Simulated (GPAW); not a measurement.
# AlN (P6_3mc) in GPAW: a series of runs

The runs below take AlN through relaxation of cell and atoms, single point, with RPBE, BLYP, MS2.

Everything below comes from runs of GPAW 26.7.0. Logs are shortened: lines on timing, memory, paths and dates and some standing lists are left out, and cuts for length are marked. The log counts tension as positive stress, the text compression.

**The experiment to reproduce.**

From “Structural and optical properties of self-assembled AlN nanowires grown on SiO2/Si substrates by molecular beam epitaxy”, 2024, arxiv:2402.00216, for a bulk crystal of AlN at 0 K: band gap 6.0343 eV (an exciton energy, a little under the gap).

The results are compared with them further down.

### Step 1. Starting point

It takes space group P6_3mc (No. 186, hexagonal). The conventional cell has a = 3.113 Å, b = 3.113 Å, c = 4.981 Å, α = 90.00°, β = 90.00°, γ = 120.00°. Al (site symmetry 3m) is surrounded by 4 N at 1.89 Å. N (site symmetry 3m) is surrounded by 4 Al at 1.89 Å.

### Step 2. Relaxation of cell and atoms, RPBE

The input, run.py:

```python
from ase.filters import FrechetCellFilter
from ase.io import read, write
from ase.optimize import BFGS
from gpaw import GPAW, PW

atoms = read('AlN.xyz')

calc = GPAW(mode=PW(800),
            xc='RPBE',
            kpts={'size': (7, 7, 4), 'gamma': True},
            occupations={'name': 'fermi-dirac', 'width': 0.05},
            nbands=18,
            convergence={'density': 1e-06, 'energy': 1e-06, 'eigenstates': 1e-10},
            maxiter=150,
            txt='gpaw.txt')
atoms.calc = calc
opt = BFGS(FrechetCellFilter(atoms), trajectory='relax.traj', logfile='-')
done = opt.run(fmax=0.01, steps=40)
calc.write('gs.gpw')
write('result.traj', atoms)
print('Converged:', done)
print('Cell:', atoms.cell.cellpar().round(4))
print('Volume:', round(atoms.get_volume(), 4))
print(atoms.get_scaled_positions().round(5))
```

The input, AlN.xyz:

```xyz
4
Lattice="3.1130000000 0.0000000000 0.0000000000 -1.5565000000 2.6959370820 0.0000000000 0.0000000000 0.0000000000 4.9810000000" Properties=species:S:1:pos:R:3 pbc="T T T"
Al     1.5565000002      0.8986456939      2.4905000000
Al    -0.0000000002      1.7972913881      0.0000000000
N      1.5565000002      0.8986456939      4.3832800000
N     -0.0000000002      1.7972913881      1.8927800000
```

Potentials or basis: the program's PAW data sets (release 1.2.1) made for this functional, pw.

On the command line:

```console
> OMP_NUM_THREADS=1 python run.py
```

gpaw.txt:

```text
__  _  _
 | _ |_)|_||  |
 |__||  | ||/\| - 26.7.0

Input parameters:
  mode=PW(ecut=800.0),
  convergence={'density': 1e-06, 'energy': 1e-06, 'eigenstates': 1e-10},
  kpts=MonkhorstPack(size=(7, 7, 4), gamma=True),
  maxiter=150,
  nbands=18,
  occupations=Occupations(name='fermi-dirac', width=0.05),
  xc=XC(name='RPBE')

Diagonalizing LCAO Hamiltonian
Converting LCAO to pw mode

           N

           Al
        N

        Al

Atoms  # Å, Bohr magnetons
|   | symbol |         x |        y |        z |    initial magnetic moments |
|---|--------|-----------|----------|----------|-----------------------------|
| 0 |     Al |  1.556500 | 0.898646 | 2.490500 | ( 0.0000,  0.0000,  0.0000) |
| 1 |     Al | -0.000000 | 1.797291 | 0.000000 | ( 0.0000,  0.0000,  0.0000) |
| 2 |      N |  1.556500 | 0.898646 | 4.383280 | ( 0.0000,  0.0000,  0.0000) |
| 3 |      N | -0.000000 | 1.797291 | 1.892780 | ( 0.0000,  0.0000,  0.0000) |

Unit cell  # Å
| periodic |         x |        y |        z |  lengths |     angles |
|----------|-----------|----------|----------|----------|------------|
|      yes |  3.113000 | 0.000000 | 0.000000 | 3.113000 |  90.000000 |
|      yes | -1.556500 | 2.695937 | 0.000000 | 3.113000 |  90.000000 |
|      yes |  0.000000 | 0.000000 | 4.981000 | 4.981000 | 120.000000 |

Number of symmetries: 6
Symmetry operations  # r_c * U_cc + t_c -> r_c
|   | kind |            matrix            |
|---|------|------------------------------|
| 0 |  σ   |  1, 1, 0,  0,-1, 0,  0, 0, 1 |
| 1 |  E   |  1, 0, 0,  0, 1, 0,  0, 0, 1 |
| 2 |  C3  |  0, 1, 0, -1,-1, 0,  0, 0, 1 |
| 3 |  σ   |  0,-1, 0, -1, 0, 0,  0, 0, 1 |
| 4 |  σ   | -1, 0, 0,  1, 1, 0,  0, 0, 1 |
| 5 |  C3  | -1,-1, 0,  1, 0, 0,  0, 0, 1 |
[... 216 lines left out ...]
Atoms  # Å, Bohr magnetons
|   | symbol |         x |        y |         z |    initial magnetic moments |
|---|--------|-----------|----------|-----------|-----------------------------|
| 0 |     Al |  1.559359 | 0.900296 |  2.493892 | ( 0.0000,  0.0000,  0.0000) |
| 1 |     Al | -0.000000 | 1.800593 | -0.002024 | ( 0.0000,  0.0000,  0.0000) |
| 2 |      N |  1.559359 | 0.900296 |  4.394846 | ( 0.0000,  0.0000,  0.0000) |
| 3 |      N | -0.000000 | 1.800593 |  1.898919 | ( 0.0000,  0.0000,  0.0000) |

Unit cell  # Å
| periodic |         x |        y |        z |  lengths |     angles |
|----------|-----------|----------|----------|----------|------------|
|      yes |  3.118718 | 0.000000 | 0.000000 | 3.118718 |  90.000000 |
|      yes | -1.559359 | 2.700889 | 0.000000 | 3.118718 |  90.000000 |
|      yes |  0.000000 | 0.000000 | 4.991831 | 4.991831 | 120.000000 |

Number of symmetries: 6
Symmetry operations  # r_c * U_cc + t_c -> r_c
|   | kind |            matrix            |
|---|------|------------------------------|
| 0 |  σ   |  1, 1, 0,  0,-1, 0,  0, 0, 1 |
| 1 |  E   |  1, 0, 0,  0, 1, 0,  0, 0, 1 |
| 2 |  C3  |  0, 1, 0, -1,-1, 0,  0, 0, 1 |
| 3 |  σ   |  0,-1, 0, -1, 0, 0,  0, 0, 1 |
| 4 |  σ   | -1, 0, 0,  1, 1, 0,  0, 0, 1 |
| 5 |  C3  | -1,-1, 0,  1, 0, 0,  0, 0, 1 |
[... 430 lines left out ...]
Stress tensor  # eV/Ang^3
|         x |         y |         z |
|-----------|-----------|-----------|
| -0.008586 |  0.000000 |  0.000000 |
|  0.000000 | -0.008586 |  0.000000 |
|  0.000000 |  0.000000 | -0.001945 |

Forces  # eV/Ang
|       x |       y |        z |
|---------|---------|----------|
| 0.00000 | 0.00000 |  0.11313 |  # Al   0
| 0.00000 | 0.00000 |  0.11318 |  # Al   1
| 0.00000 | 0.00000 | -0.11289 |  # N    2
| 0.00000 | 0.00000 | -0.11226 |  # N    3

Interpolating wave functions to new cell

           N

           Al
        N
[... 217 lines left out ...]
Stress tensor  # eV/Ang^3
|         x |         y |         z |
|-----------|-----------|-----------|
| -0.003509 | -0.000000 | -0.000000 |
| -0.000000 | -0.003509 | -0.000000 |
|  0.000000 | -0.000000 |  0.000827 |

Forces  # eV/Ang
|       x |       y |        z |
|---------|---------|----------|
| 0.00000 | 0.00000 |  0.08794 |  # Al   0
| 0.00000 | 0.00000 |  0.08797 |  # Al   1
| 0.00000 | 0.00000 | -0.08762 |  # N    2
| 0.00000 | 0.00000 | -0.08717 |  # N    3

Interpolating wave functions to new cell

           N

           Al
        N
[... 213 lines left out ...]
Gap: 3.864 eV
Transition (v -> c):
  (s=0, k=0, n=7, [0.00, 0.00, 0.00]) -> (s=0, k=0, n=8, [0.00, 0.00, 0.00])
No difference between direct/indirect transitions

Stress tensor  # eV/Ang^3
|         x |        y |        z |
|-----------|----------|----------|
|  0.000792 | 0.000000 | 0.000000 |
| -0.000000 | 0.000792 | 0.000000 |
| -0.000000 | 0.000000 | 0.000512 |

Forces  # eV/Ang
|        x |       y |        z |
|----------|---------|----------|
|  0.00000 | 0.00000 |  0.02793 |  # Al   0
| -0.00000 | 0.00000 |  0.02793 |  # Al   1
|  0.00000 | 0.00000 | -0.02745 |  # N    2
| -0.00000 | 0.00000 | -0.02738 |  # N    3
[... 218 lines left out ...]
Gap: 3.872 eV
Transition (v -> c):
  (s=0, k=0, n=7, [0.00, 0.00, 0.00]) -> (s=0, k=0, n=8, [0.00, 0.00, 0.00])
No difference between direct/indirect transitions

Stress tensor  # eV/Ang^3
|         x |        y |         z |
|-----------|----------|-----------|
|  0.000949 | 0.000000 |  0.000000 |
| -0.000000 | 0.000949 |  0.000000 |
| -0.000000 | 0.000000 | -0.000790 |

Forces  # eV/Ang
|        x |        y |        z |
|----------|----------|----------|
|  0.00000 |  0.00000 |  0.00540 |  # Al   0
|  0.00000 | -0.00000 |  0.00539 |  # Al   1
| -0.00000 |  0.00000 | -0.00488 |  # N    2
|  0.00000 |  0.00000 | -0.00492 |  # N    3

Interpolating wave functions to new cell

           N

           Al
        N
[... 216 lines left out ...]
Stress tensor  # eV/Ang^3
|         x |         y |         z |
|-----------|-----------|-----------|
|  0.000658 | -0.000000 |  0.000000 |
| -0.000000 |  0.000658 |  0.000000 |
|  0.000000 |  0.000000 | -0.001230 |

Forces  # eV/Ang
|       x |        y |        z |
|---------|----------|----------|
| 0.00000 |  0.00000 |  0.00086 |  # Al   0
| 0.00000 | -0.00000 |  0.00085 |  # Al   1
| 0.00000 | -0.00000 | -0.00034 |  # N    2
| 0.00000 |  0.00000 | -0.00038 |  # N    3

Interpolating wave functions to new cell

           N

           Al
        N
[... 697 lines left out ...]
Forces  # eV/Ang
|        x |       y |        z |
|----------|---------|----------|
| -0.00000 | 0.00000 | -0.00248 |  # Al   0
|  0.00000 | 0.00000 | -0.00246 |  # Al   1
|  0.00000 | 0.00000 |  0.00293 |  # N    2
| -0.00000 | 0.00000 |  0.00298 |  # N    3

# Writing to gs.gpw (mode='')
```

stdout:

```text
Step          Energy          fmax
BFGS:    0      -28.161269        0.608214
BFGS:    1      -28.174999        0.495538
BFGS:    2      -28.210572        0.114630
BFGS:    3      -28.212261        0.089196
BFGS:    4      -28.213317        0.028338
BFGS:    5      -28.213343        0.010338
BFGS:    6      -28.213309        0.013392
BFGS:    7      -28.213312        0.014794
BFGS:    8      -28.213323        0.012901
BFGS:    9      -28.213398        0.006925
Converged: True
Cell: [  3.1535   3.1535   5.0555  90.      90.     120.    ]
Volume: 43.5399
[[0.66667 0.33333 0.4993 ]
 [0.33333 0.66667 0.9993 ]
 [0.66667 0.33333 0.88075]
 [0.33333 0.66667 0.38074]]
```

It took 2.9 min on 1 thread of Arm Neoverse V2, shared host; peak memory 0.27 GiB.

Results:

- Free energy: -28.2134 eV
- Relaxed volume: 10.88 Å³/atom
- Relaxed cell: a = 3.154 Å, b = 3.154 Å, c = 5.055 Å, α = 90.00°, β = 90.00°, γ = 120.00°
- Space group after relaxing (to 0.05 Å): P6_3mc (No. 186)
- Energy gained by relaxing: 13.0 meV/atom
- Ionic steps: 10
- Pressure after relaxing: 0.1 GPa
- Band gap on the k mesh: 3.88 eV, direct

Forces on the atoms (eV/Å):
```
Al   0.000  0.000 -0.002
Al   0.000  0.000 -0.002
N    0.000  0.000  0.003
N    0.000  0.000  0.003
```

Step by step:
| step | energy change (eV) | largest force (eV/Å) | pressure (GPa) | volume (Å³) |
| --- | --- | --- | --- | --- |
| 1 | 0.0000 | 0.1421 | 8.36 | 41.80 |
| 2 | -0.0137 | 0.0782 | 7.07 | 42.05 |
| 3 | -0.0493 | 0.1132 | 1.02 | 43.31 |
| 4 | -0.0510 | 0.0880 | 0.33 | 43.47 |
| 5 | -0.0520 | 0.0279 | -0.11 | 43.57 |
| 6 | -0.0521 | 0.0054 | -0.06 | 43.56 |
| 7 | -0.0520 | 0.0009 | 0.00 | 43.55 |
| 8 | -0.0520 | 0.0017 | 0.03 | 43.54 |
| 9 | -0.0521 | 0.0035 | 0.06 | 43.54 |
| 10 | -0.0521 | 0.0030 | 0.05 | 43.54 |

Final structure:
```xyz
4
Lattice="3.1535 0.0000 0.0000 -1.5768 2.7310 0.0000 0.0000 0.0000 5.0555" Properties=species:S:1:pos:R:3 pbc="T T T"
Al    1.5768    0.9103    2.5242
Al    0.0000    1.8207   -0.0035
N     1.5768    0.9103    4.4526
N     0.0000    1.8207    1.9248
```

Caveat: the real-space grid changes only in steps as the cell moves. RPBE and its kin give volumes clearly too large for solids.

### Step 3. Single point, BLYP

The input, run.py:

```python
from ase.dft.bandgap import bandgap
from ase.io import read, write
from ase.units import GPa
from gpaw import GPAW, PW, setup_paths

setup_paths.insert(0, '.')

atoms = read('AlN.cif')

calc = GPAW(mode=PW(600),
            xc='BLYP',
            kpts={'size': (8, 8, 5), 'gamma': True},
            occupations={'name': 'fermi-dirac', 'width': 0.05},
            nbands=18,
            convergence={'density': 1e-05, 'energy': 1e-05},
            eigensolver={'name': 'davidson', 'niter': 2},
            maxiter=80,
            txt='gpaw.txt')
atoms.calc = calc
energy = atoms.get_potential_energy()
forces = atoms.get_forces()
stress = atoms.get_stress()
calc.write('gs.gpw')
write('result.traj', atoms)
print(f'Energy: {energy:.6f} eV')
print('Forces (eV/A):')
print(forces.round(4))
print('Stress (GPa):', (stress / GPa).round(3))
print('Fermi level:', round(calc.get_fermi_level(), 4), 'eV')
print(f'Gap: {bandgap(calc)[0]:.4f} eV, direct: {bandgap(calc, direct=True)[0]:.4f} eV')
```

The input, AlN.cif:

```cif
data_AlN
_cell_length_a 3.11300000
_cell_length_b 3.11300000
_cell_length_c 4.98100000
_cell_angle_alpha 90.00000000
_cell_angle_beta 90.00000000
_cell_angle_gamma 120.00000000
_space_group_name_H-M_alt 'P6_3mc'
_space_group_name_Hall 'P 6c -2c'
_space_group_IT_number 186
loop_
_space_group_symop_operation_xyz
'x,y,z'
'x-y,x,z+1/2'
'-y,x-y,z'
'-x,-y,z+1/2'
'-x+y,-x,z'
'y,-x+y,z+1/2'
'y,x,z+1/2'
'x,x-y,z'
'x-y,-y,z+1/2'
'-y,-x,z'
'-x,-x+y,z+1/2'
'-x+y,y,z'
loop_
_atom_site_label
_atom_site_type_symbol
_atom_site_symmetry_multiplicity
_atom_site_Wyckoff_symbol
_atom_site_fract_x
_atom_site_fract_y
_atom_site_fract_z
_atom_site_occupancy
Al1 Al 2 b 0.6666666667 0.3333333333 0.5000000000 1
N1 N 2 b 0.6666666667 0.3333333333 0.8800000000 1
```

Potentials or basis: PAW data sets generated in the run's folder for this functional, pw.

On the command line:

```console
> gpaw-setup -f BLYP Al N
> OMP_NUM_THREADS=1 python run.py
```

gpaw.txt:

```text
__  _  _
 | _ |_)|_||  |
 |__||  | ||/\| - 26.7.0

Input parameters:
  mode=PW(ecut=600.0),
  convergence={'density': 1e-05, 'energy': 1e-05},
  eigensolver=Davidson(niter=2),
  kpts=MonkhorstPack(size=(8, 8, 5), gamma=True),
  maxiter=80,
  nbands=18,
  occupations=Occupations(name='fermi-dirac', width=0.05),
  xc=XC(name='BLYP')

Diagonalizing LCAO Hamiltonian
Converting LCAO to pw mode

           N

           Al
        N

        Al

Atoms  # Å, Bohr magnetons
|   | symbol |        x |        y |        z |    initial magnetic moments |
|---|--------|----------|----------|----------|-----------------------------|
| 0 |     Al | 1.556500 | 0.898646 | 2.490500 | ( 0.0000,  0.0000,  0.0000) |
| 1 |     Al | 0.000000 | 1.797291 | 0.000000 | ( 0.0000,  0.0000,  0.0000) |
| 2 |      N | 1.556500 | 0.898646 | 4.383280 | ( 0.0000,  0.0000,  0.0000) |
| 3 |      N | 0.000000 | 1.797291 | 1.892780 | ( 0.0000,  0.0000,  0.0000) |

Unit cell  # Å
| periodic |         x |        y |        z |  lengths |     angles |
|----------|-----------|----------|----------|----------|------------|
|      yes |  3.113000 | 0.000000 | 0.000000 | 3.113000 |  90.000000 |
|      yes | -1.556500 | 2.695937 | 0.000000 | 3.113000 |  90.000000 |
|      yes |  0.000000 | 0.000000 | 4.981000 | 4.981000 | 120.000000 |

Number of symmetries: 6
Symmetry operations  # r_c * U_cc + t_c -> r_c
|   | kind |            matrix            |
|---|------|------------------------------|
| 0 |  σ   |  1, 1, 0,  0,-1, 0,  0, 0, 1 |
[... 129 lines left out ...]
maximum number of iterations: 80

SCF iterations
|iter     | |      energy | eigst |  dens |
|---------|-|-------------|-------|-------|
|iter:   1| |  -32.229283 | -0.28 |       |
|iter:   2| |  -31.004164 | -1.76 | -0.52 |
|iter:   3| |  -27.450988 | -0.73 | -0.57 |
|iter:   4| |  -27.447646 | -2.31 | -1.21 |
|iter:   5| |  -27.456483 | -3.43 | -1.52 |
|iter:   6| |  -27.456556 | -4.71 | -2.68 |
|iter:   7| |  -27.456600c| -5.66 | -3.04 |
|iter:   8| |  -27.456600c| -7.19 | -3.98 |
|iter:   9| |  -27.456600c| -8.40c| -4.33 |
|iter:  10| |  -27.456600c| -9.13c| -4.76 |
|iter:  11| |  -27.456600c|-10.46c| -5.55c|

Converged in 11 steps
Energy contributions relative to reference atoms: (reference = -16182.060368)

Energy contributions:
  Kinetic:          33.456264
  Coulomb:         -27.499426
  Zero:             -0.030983
  External:          0.000000
  Xc:              -33.382455
  Entropy:          -0.000000
  Spinorbit:         0.000000
  ----------------------------
  Free energy:     -27.456600
  Extrapolated:    -27.456600

dipole moment: (-0.000000, -0.000001, -6.928875)  # |e|*Ang

Fermi level: 7.455
Eigenvalues  # (at kpt = [0.000, 0.000, 0.000])
| band index |      eig [eV] | occ [0-2] |
|------------|---------------|-----------|
|          0 |        -8.550 |     2.000 |
|          1 |        -6.439 |     2.000 |
|          2 |         0.691 |     2.000 |
|          3 |         5.720 |     2.000 |
|          4 |         5.720 |     2.000 |
|          5 |         6.356 |     2.000 |
[... 8 lines left out ...]
|         14 |        19.788 |     0.000 |
|         15 |        19.788 |     0.000 |
|        ... |               |           |
|         17 |        21.819 |     0.000 |

Gap: 4.530 eV
Transition (v -> c):
  (s=0, k=0, n=7, [0.00, 0.00, 0.00]) -> (s=0, k=0, n=8, [0.00, 0.00, 0.00])
No difference between direct/indirect transitions

Forces  # eV/Ang
|        x |        y |        z |
|----------|----------|----------|
|  0.00000 |  0.00000 | -0.11552 |  # Al   0
| -0.00000 |  0.00000 | -0.11550 |  # Al   1
| -0.00000 |  0.00000 |  0.11267 |  # N    2
|  0.00000 | -0.00000 |  0.11264 |  # N    3

Stress tensor  # eV/Ang^3
|         x |        y |         z |
|-----------|----------|-----------|
|  0.002066 | 0.000000 | -0.000000 |
|  0.000000 | 0.002066 |  0.000000 |
| -0.000000 | 0.000000 | -0.010775 |

# Writing to gs.gpw (mode='')
```

It took 14 s on 1 thread of Intel Xeon 6975P-C (Granite Rapids), shared host; peak memory 0.16 GiB.

Results:

```yaml
Free_energy: -27.4566 eV
Pressure: 0.4 GPa
Largest_force: 0.116 eV/Å
Band_gap_on_the_k_mesh: 4.53 eV, direct
```

Forces on the atoms (eV/Å):
```
Al   0.000  0.000 -0.116
Al   0.000  0.000 -0.116
N    0.000  0.000  0.113
N    0.000  0.000  0.113
```

Caveat: the cutoff is short for stress and forces, so pressures can be off by a GPa or more.

[end of part 1 of 2]
